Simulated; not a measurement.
Bi₂Pd

**What was measured.** A cell as deposited of tetragonal Bi2Pd (space group I4/mmm), temperature not stated, from the Crystallography Open Database (1957), has a, c = 3.362, 12.983 Å and 24.46 Å³/atom.

Method: r²SCAN, scalar-relativistic; no spin polarisation; PAW, 500 eV, Γ-centred 14×14×14 mesh, 0.05 eV Gaussian smearing. The datasets are the program's generated set soft_2.

```
Bi Pd
1.0
    -1.69066    1.69066    6.62758
     1.69066   -1.69066    6.62758
     1.69066    1.69066   -6.62758
Bi Pd
2 1
Direct
  0.36713 0.36713 0.00000
  0.63287 0.63287 0.00000
  0.00000 0.00000 0.00000
```

The chain of runs began from a cell as deposited in COD, expanded in volume.

The cell above was scaled in volume, and shape and atoms were relaxed at each volume within its symmetry. Energies are counted from the cell above.

Cell and atoms are those of this level's equilibrium.

```csv
V (Å³/atom),ΔE (meV/atom),P (GPa)
24.25,?,?
24.75,1.4,1.0
25.26,0.0,0.0
25.76,1.3,-0.9
26.27,4.7,-1.5
27.03,13.4,-2.1
```

Problem. Fill in the withheld row.

Solution. ΔE (meV/atom): 6.5, P (GPa): 2.3.

Problem. Can a bulk modulus be trusted from these points?

Solution. No. The energies are smooth (scatter 0.06 meV/atom), but the fit's B0′ of 9.5 is out of the usual range: the curve is too flat or too lopsided over this range, or mesh noise enters, and a third-order form can't fix it.

**Comparison.** The computed cell (3.381, 13.255 Å, 25.26 Å³/atom) differs from the database's by +3.3 % in volume, about +1.1 % in length. The axes miss by +0.6 %, +2.1 %. The static lattice lacks zero-point motion and thermal expansion, so this level's own overestimate is larger than the figure. Spin–orbit coupling, left out, also moves the volume of such heavy elements' compounds.

These numbers lack spin–orbit coupling. The run is a metal.

Wall-clock times with 3 atoms in the input, where recorded: r2SCAN fixed-volume relaxation (5 runs), 83 s to 2.3 min each; r2SCAN single point, 94 s. They ran on 4 threads of Arm Neoverse V1. Launch command: `dft run input.yaml --threads 4 --pin off --max-ram 7168MiB --backend cpu --events-out ev --progress --plain --runs-dir out`. This isn't a like-for-like benchmark. The hosts were shared with other jobs. The program was a development build.
